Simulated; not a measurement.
# LaS (P1): convergence with wavefunction cutoff

Aim: find how far wavefunction cutoff must go before the results for LaS settle, at r2SCAN. This setting moves, with any that are tied to it; all else stays.

Program: an electronic-structure code. These are calculated values, not measurements. Logs are shortened: lines on timing, memory, paths and dates and some standing lists are left out, and cuts for length are marked.

**1. The cell of the first run**

The typed cell holds 2 atoms: a = 4.139 Å, b = 4.139 Å, c = 4.139 Å, α = 60.00°, β = 60.00°, γ = 60.00°.

The cell isn't the ideal one: atoms moved at random, drawn with an rms of 0.05 Å.

**2. With wavefunction cutoff 200 eV**

input.yaml

```yaml
crystal:
  lattice:
    - [0.0, 2.927, 2.927]
    - [2.927, 0.0, 2.927]
    - [2.927, 2.927, 0.0]
  atoms:
    - { symbol: La, position: [-0.003778, 0.012994, -0.009683] }
    - { symbol: S, position: [0.516661, 0.494362, 0.491675] }
hamiltonian:
  xc: r2scan
  pseudopotentials: { kind: paw }
kpoints:
  mp_grid: { grid: [6, 6, 6] }
scf:
  occupations: { method: fermi_dirac, width: 0.05 }
output:
  forces: true
  stress: true
  eigenvalues: true
basis:
  ecutwfc: "200 eV"
```

Potentials or basis: built-in PAW.

On the command line:

```
$ dft run input.yaml --threads 2 --pin off --max-ram 5632MiB --backend cpu --events-out ev --progress --plain --runs-dir out
```

It took 2.8 s on 2 threads of Arm Neoverse V1, shared host; peak memory 0.35 GiB.

Results:

```
Free energy            : -7173.9470 eV
Pressure               : 2.1 GPa
Largest force          : 0.608 eV/Å
Band gap on the k mesh : none (metal or under the smearing width)
```

**3. With wavefunction cutoff 250 eV**

Changes to input.yaml since step 2:

```diff
@@ -20,2 +20,2 @@
 basis:
-  ecutwfc: "200 eV"
+  ecutwfc: "250 eV"
```

Potentials or basis: built-in PAW.

On the command line:

```
$ dft run input.yaml --threads 2 --pin off --max-ram 5632MiB --backend cpu --events-out ev --progress --plain --runs-dir out
```

Run time: 4.3 s. Hardware: 2 threads of Arm Neoverse V1, shared host; peak memory 0.39 GiB.

Results:

```yaml
Free_energy: -7174.9959 eV
Pressure: 1.9 GPa
Largest_force: 0.561 eV/Å
Band_gap_on_the_k_mesh: none (metal or under the smearing width)
```

**4. With wavefunction cutoff 300 eV**

Changes to input.yaml since step 3:

```diff
@@ -20,2 +20,2 @@
 basis:
-  ecutwfc: "250 eV"
+  ecutwfc: "300 eV"
```

On the command line:

```
$ dft run input.yaml --threads 2 --pin off --max-ram 5632MiB --backend cpu --events-out ev --progress --plain --runs-dir out
```

Wall time 4.4 s (2 threads of Arm Neoverse V1, shared host); peak memory 0.41 GiB.

Results:

```
Free energy            : -7175.2995 eV
Pressure               : 1.6 GPa
Largest force          : 0.550 eV/Å
Band gap on the k mesh : none (metal or under the smearing width)
```

**5. With wavefunction cutoff 350 eV**

Changes to input.yaml since step 4:

```diff
@@ -20,2 +20,2 @@
 basis:
-  ecutwfc: "300 eV"
+  ecutwfc: "350 eV"
```

On the command line:

```
$ dft run input.yaml --threads 2 --pin off --max-ram 5632MiB --backend cpu --events-out ev --progress --plain --runs-dir out
```

Wall time 6.2 s (2 threads of Arm Neoverse V1, shared host); peak memory 0.44 GiB.

What came out:

| Item | Value |
| --- | --- |
| Free energy | -7175.3581 eV |
| Pressure | 1.7 GPa |
| Largest force | 0.552 eV/Å |
| Band gap on the k mesh | none (metal or under the smearing width) |

**6. With wavefunction cutoff 400 eV**

Changes to input.yaml since step 5:

```diff
@@ -20,2 +20,2 @@
 basis:
-  ecutwfc: "350 eV"
+  ecutwfc: "400 eV"
```

Potentials or basis: built-in PAW.

On the command line:

```
$ dft run input.yaml --threads 2 --pin off --max-ram 5632MiB --backend cpu --events-out ev --progress --plain --runs-dir out
```

Wall time 7.2 s (2 threads of Arm Neoverse V1, shared host); peak memory 0.49 GiB.

Results (log left out):

```yaml
Free_energy: -7175.3648 eV
Pressure: 1.7 GPa
Largest_force: 0.553 eV/Å
Band_gap_on_the_k_mesh: none (metal or under the smearing width)
```

**7. With wavefunction cutoff 450 eV**

Changes to input.yaml since step 6:

```diff
@@ -20,2 +20,2 @@
 basis:
-  ecutwfc: "400 eV"
+  ecutwfc: "450 eV"
```

On the command line:

```
$ dft run input.yaml --threads 2 --pin off --max-ram 5632MiB --backend cpu --events-out ev --progress --plain --runs-dir out
```

Run time: 7.8 s. Hardware: 2 threads of Arm Neoverse V1, shared host; peak memory 0.51 GiB.

The run converged. Its results:

```yaml
Free_energy: -7175.3659 eV
Pressure: 1.7 GPa
Largest_force: 0.553 eV/Å
Band_gap_on_the_k_mesh: none (metal or under the smearing width)
```

**8. With wavefunction cutoff 500 eV**

Changes to input.yaml since step 7:

```diff
@@ -20,2 +20,2 @@
 basis:
-  ecutwfc: "450 eV"
+  ecutwfc: "500 eV"
```

On the command line:

```
$ dft run input.yaml --threads 2 --pin off --max-ram 5632MiB --backend cpu --events-out ev --progress --plain --runs-dir out
```

It took 12 s on 2 threads of Arm Neoverse V1, shared host; peak memory 0.55 GiB.

The run converged. Its results:

```yaml
Free_energy: -7175.3674 eV
Pressure: 1.7 GPa
Largest_force: 0.553 eV/Å
Band_gap_on_the_k_mesh: none (metal or under the smearing width)
```

**9. With wavefunction cutoff 600 eV**

Changes to input.yaml since step 8:

```diff
@@ -20,2 +20,2 @@
 basis:
-  ecutwfc: "500 eV"
+  ecutwfc: "600 eV"
```

Potentials or basis: built-in PAW.

On the command line:

```
$ dft run input.yaml --threads 2 --pin off --max-ram 5632MiB --backend cpu --events-out ev --progress --plain --runs-dir out
```

Run time: 16 s. Hardware: 2 threads of Arm Neoverse V1, shared host; peak memory 0.62 GiB.

It converged, with:

```
Free energy            : -7175.3695 eV
Pressure               : 1.7 GPa
Largest force          : 0.553 eV/Å
Band gap on the k mesh : none (metal or under the smearing width)
```

**10. With wavefunction cutoff 800 eV**

Changes to input.yaml since step 9:

```diff
@@ -20,2 +20,2 @@
 basis:
-  ecutwfc: "600 eV"
+  ecutwfc: "800 eV"
```

Potentials or basis: built-in PAW.

On the command line:

```
$ dft run input.yaml --threads 2 --pin off --max-ram 5632MiB --backend cpu --events-out ev --progress --plain --runs-dir out
```

The program printed:

```text
Warning: RAYON_NUM_THREADS=2 ignored (pool sized by the plan → 2); use --threads N
Engine: dft, aarch64-unknown-linux-gnu
Pseudopotentials: kind: paw
Pseudopotential: La, paw, valence charge 11, recommended cutoff 500 eV (meta_gga), La.paw
Pseudopotential: S, paw, valence charge 6, recommended cutoff 500 eV (meta_gga), S.paw
Functional definition: r2SCAN
  parameter k0 = 0.174
  parameter k1 = 0.065
  parameter a1 = 4.9479
  exchange = r2scan_x(k0 = k0, k1 = k1, a1 = a1)
  correlation = r2scan_c
Crystal: 2 atoms, lattice volume = 50.153 Å³
Basis set: ecut = 800 eV, 2637 PW (Γ), exchange–correlation on 160×160×160 points (64 copies of the dense FFT grid, shifted against one another)
Bands: 13, of which v1, the nominal top of the filled ones, is band 9 counted from 1 (8 counted from 0)
Symmetry: 1 space group operations
Space group: P1 (ITA 1), of the structure as read, at distance tolerance 3.7e-5 Å
k-points: 112 of 216 (time reversal used)
Non-local potential: La, projectors of the file, l = 0: 3, l = 1: 2, l = 2: 2, l = 3: 3
Non-local potential: S, projectors of the file, l = 0: 2, l = 1: 2, l = 2: 2
PAW form: soft (Blöchl's): semilocal exchange-correlation on the pseudo side does not see the compensation charge
PAW frozen core: La, regenerated for the run's functional (the file was generated under x = pbe(κ = 0.804, μ = 0.2195149727645171), c = pbe(β = 0.06672455060314922))
PAW frozen core: S, regenerated for the run's functional (the file was generated under x = pbe(κ = 0.804, μ = 0.2195149727645171), c = pbe(β = 0.06672455060314922))
PAW one-centre angular grid: La, 974 points (default); XC on 160 Gauss nodes
PAW one-centre angular grid: S, 302 points (default); XC on 160 Gauss nodes
Initial density: superposition of atomic densities (neutral atoms: chi_scale 0, normalization atom), corrected by the library's trained network
Initial wavefunctions: pseudopotential atomic-orbital guess
Functional: x = r2scan, c = r2scan; τ floored in thin density (d = 2e-4 eV/Å³)
SCF iter   1: F=—  HF=-7175.320383 eV  |F-HF|=—  |Δ(HF+E_count)|=         —  Δρ=8.90e-3  dr2=4.86e-2  dr2_τ=9.85e-3  ethr=1.77e-3  ⟨swp⟩=4.8  Hψ=7497  notcnv=0
preconditioner: auto → none  [insulator: Δε(μ)=0.479 eV  Ē_g=12.821 eV  σ=0.050 eV  W_gap=0.52  n_scr=14 (ndim 8)  ℏωp=20.3 eV  f_vac=0.000  D(μ)=1.04/eV (n_scr^D=8)  ε∞_Penn≈3.5]
SCF iter   2: F=—  HF=-7175.370658 eV  |F-HF|=—  |Δ(HF+E_count)|=   5.03e-2  Δρ=2.76e-3  dr2=2.66e-3  dr2_τ=8.23e-4  ethr=2.86e-4  ⟨swp⟩=3.0  Hψ=4239  notcnv=0
SCF iter   3: F=—  HF=-7175.370545 eV  |F-HF|=—  |Δ(HF+E_count)|=   1.12e-4  Δρ=1.43e-3  dr2=5.57e-4  dr2_τ=3.56e-5  ethr=1.56e-5  ⟨swp⟩=2.0  Hψ=2470  notcnv=0
SCF iter   4: F=—  HF=-7175.370724 eV  |F-HF|=—  |Δ(HF+E_count)|=   1.78e-4  Δρ=5.69e-4  dr2=1.04e-4  dr2_τ=8.65e-6  ethr=3.28e-6  ⟨swp⟩=2.0  Hψ=1985  notcnv=0
SCF iter   5: F=—  HF=-7175.370726 eV  |F-HF|=—  |Δ(HF+E_count)|=   2.64e-6  Δρ=1.00e-4  dr2=5.03e-6  dr2_τ=1.48e-7  ethr=6.10e-7  ⟨swp⟩=2.3  Hψ=2145  notcnv=0
SCF iter   6: F=—  HF=-7175.370726 eV  |F-HF|=—  |Δ(HF+E_count)|=   5.21e-7  Δρ=1.25e-5  dr2=4.89e-8  dr2_τ=4.39e-9  ethr=5.88e-10  ⟨swp⟩=4.9  Hψ=8238  notcnv=0
SCF iter   7: F=-7175.370726 eV  HF=-7175.370726 eV  |F-HF|=1.05e-8  |Δ(HF+E_count)|=   4.17e-8  Δρ=5.62e-6  dr2=2.30e-8  dr2_τ=9.22e-10  ethr=2.88e-10  ⟨swp⟩=3.0  Hψ=5631  notcnv=0
SCF 1 converged in 7 iterations: F = -7175.370726 eV  dr2 = 2.30e-8
SCF converged after 7 iterations
Free energy (F): -7175.370726 eV
Harris-Foulkes:  -7175.370726 eV  (|F-HF|=1.05e-8)
Internal energy: -7175.363018 eV  (E = F + TS)
E sigma→0 (E₀):  -7175.366872 eV
Entropy (-TS):   -0.007707 eV (-3.854 meV/atom)
Fermi energy:    12.092905 eV
--- Per-component energies (eV) ---
  E_band       = -29.248797
  E_kinetic    = 301.406583
  E_local      = -387.877945  (includes V_loc(G=0)·N_el)
  E_nonlocal   = 122.763397
  E_hartree    = 123.833909
  E_xc         = -225.708018
  E_vxc        = -256.958309  (∫ρ·V_xc dr)
  E_paw        = -6047.780047  (= ΣΔE_a)
  E_vpaw       = -68.628894  (= ΣTr[D̂ρ^β])
  E_aug_tail   = 0.000000  (compensation charges beyond the density's cutoff)
  E_vtau       = 12.378855  (kinetic-family band-sum trace: ∫τ·v_τ [+ j·A + Jᵃ·Aᵃ] dr)
  E_ewald      = -1061.959644
  E_core_change = -0.041254  (= ΣΔE_core)
  E_smearing   = -0.007707  (= −TS)
  E_closure    = 0.000000  (closes the sum)
  Σ components = -7175.370726   (vs F -7175.370726, Δ=0.00e0)
--- Forces (eV/Å), atoms counted from 1 ---
  atom   1  La    -0.34243771     0.43311874     0.03568150
  atom   2  S      0.34244289    -0.43312542    -0.03568164
  max |Σ_I F_I| component: 6.69e-6 eV/Å
--- Stress (GPa, compression-positive) ---
        1.684970       0.084343       0.006609
        0.084343       1.812456      -0.008505
        0.006609      -0.008505       1.469393
  P = ⅓ Tr σ = 1.6556 GPa (16.556 kbar)
--- Band table (eV; the first three rows and the last of 112) ---
  k-point 0: bands = ["-22.4117", "-5.5073", "-5.5020", "-5.4980", "-2.8023", "8.2603", "8.2616", "8.2635", "12.1434", "12.1657", "12.1743", "13.1747", "13.1869"]
  k-point 1: bands = ["-22.3913", "-5.9250", "-5.5161", "-5.5130", "-2.3160", "7.4638", "7.7793", "7.8127", "12.1027", "12.5379", "12.5488", "13.6821", "13.6886"]
  k-point 2: bands = ["-22.3502", "-6.5403", "-5.5425", "-5.5399", "-1.5514", "6.3102", "7.0668", "7.0825", "12.5874", "13.3353", "13.3406", "13.9553", "13.9627"]
  k-point 111: bands = ["-22.3294", "-6.7910", "-5.5555", "-5.5531", "-1.2148", "5.8169", "6.7803", "6.7900", "13.2161", "13.6351", "13.6372", "13.9938", "14.0060"]
```

Wall time 20 s (2 threads of Arm Neoverse V1, shared host); peak memory 0.64 GiB.

Results:

```yaml
Free_energy: -7175.3707 eV
Pressure: 1.7 GPa
Largest_force: 0.553 eV/Å
Band_gap_on_the_k_mesh: none (metal or under the smearing width)
```

**11. Summary**

| wavefunction cutoff | energy less the tightest run, at zero smearing (meV/atom) | pressure (GPa) | largest force (eV/Å) | SCF cycles | CPU time (s) | peak memory (GiB) |
| --- | --- | --- | --- | --- | --- | --- |
| 200 eV | 711.54 | 2.07 | 0.608 | 6 | 5.4 | 0.35 |
| 250 eV | 187.40 | 1.91 | 0.561 | 7 | 8.3 | 0.39 |
| 300 eV | 35.59 | 1.64 | 0.550 | 6 | 8.6 | 0.41 |
| 350 eV | 6.33 | 1.68 | 0.552 | 6 | 12 | 0.44 |
| 400 eV | 2.98 | 1.66 | 0.553 | 6 | 14 | 0.49 |
| 450 eV | 2.42 | 1.66 | 0.553 | 6 | 15 | 0.51 |
| 500 eV | 1.66 | 1.66 | 0.553 | 7 | 23 | 0.55 |
| 600 eV | 0.61 | 1.66 | 0.553 | 7 | 32 | 0.62 |
| 800 eV | 0.00 | 1.66 | 0.553 | 7 | 40 | 0.64 |

Against the tightest run, the energy stays within 1 meV/atom from 600 eV on; the pressure stays within 0.1 GPa from 300 eV on; the largest force stays within 0.005 eV/Å from 300 eV on. The tightest run that finished is the yardstick and may itself not be fully converged.

Caveats: the magnetic or orbital state may not be the lowest; the PAW data sets come from PBE, with cores solved anew for the run's functional, which leaves a small shift of forces and pressure.
